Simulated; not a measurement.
Crystal: Nb.

```
Nb
1.0
    -1.66395    1.66395    1.66395
     1.66395   -1.66395    1.66395
     1.66395    1.66395   -1.66395
Nb
1
Direct
  0.00000 0.00000 0.00000
```

Base run:

```yaml
Program: an electronic-structure code
Functional: LDA
Potentials_or_basis: all-electron LAPW, scalar-relativistic
Cutoff: 216 eV (chosen from the basis error)
Basis_error_allowed: 0.001 eV/atom
k_mesh: 11 × 11 × 11
Occupations: gaussian, width 0.1 eV
Spin: no spin polarisation
```

Its results: pressure -11.5 GPa.

The run is repeated on the same cell with these changes: functional from LDA to r2SCAN; occupations from gaussian, width 0.1 eV to fermi-dirac, width 0.05 eV. What comes out?

Pressure -3.2 GPa.

Timing: of two timed runs behind this, the shorter needed 3.7 s of wall time and the longer 5.6 s, on one thread of Arm Neoverse V2. The hosts were shared, and the program was a development build.
